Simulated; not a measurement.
**How much does the functional matter for the cell of K₃As?**

The starting cell is an entry of the Crystallography Open Database (1937):

```
K As
1.0
     5.78200    0.00000    0.00000
    -2.89100    5.00736    0.00000
     0.00000    0.00000   10.22200
K As
6 2
Direct
  0.00000 0.00000 0.25000
  0.00000 0.00000 0.75000
  0.33333 0.66667 0.58300
  0.66667 0.33333 0.08300
  0.33333 0.66667 0.91700
  0.66667 0.33333 0.41700
  0.33333 0.66667 0.25000
  0.66667 0.33333 0.75000
```

Atoms and cell were relaxed at zero pressure with plane-wave PAW DFT (one set of PAW datasets, made under PBE, for all functionals; 420 eV; 6×6×3 Γ-centred mesh, fermi-dirac occupations of width 0.100 eV; no spin polarisation, no spin-orbit coupling, no dispersion correction), keeping the symmetry (P6_3/mmc, No. 194).

**Question.** How do the functionals compare with each other and with the entry?

**Answer.** The relaxed conventional cells:

| functional | a (Å) | c (Å) | volume (Å³/atom) | formation energy (eV/atom) |
| --- | --- | --- | --- | --- |
| LDA | 5.621 | 9.948 | 34.02 | -0.386 |
| PBEsol | 5.752 | 10.193 | 36.51 | -0.325 |
| PBE | 5.856 | 10.390 | 38.57 | -0.334 |
| the entry | 5.782 | 10.222 | 36.99 | – |

LDA gives the smallest volume and PBE the largest, 13.4 % more, the usual order, since LDA overbinds and PBE's gradient terms loosen the lattice. Against the entry's volume: LDA -8.0 %, PBEsol -1.3 %, PBE +4.3 %. No verdict is drawn from this: the entry is old or was flagged in a check, so the entry may be off as well as the functionals. The formation energies span 0.06 eV an atom, lowest under LDA.

Caveats: each relaxation keeps the start's symmetry, so a distorted cell may lie lower; computed cells are at 0 K with fixed nuclei, while the entry holds thermal expansion, often some tenths of a per cent in volume and more in soft crystals; an old entry, and the compound itself may be in doubt; formation energies are at zero smearing against the elements' usual phases under the same functional, gases as free molecules, uncorrected.

Time and hardware: 4 timed runs behind this (inputs of 8 atoms) needed 20 to 45 s of wall time each, on 2 threads of Intel Xeon Platinum 8488C (Sapphire Rapids). Launch command: `dft run input.yaml --threads 2 --pin off --max-ram 5632MiB --backend cpu --events-out ev --progress --plain --runs-dir out`. The hosts were shared, and the program was a development build.
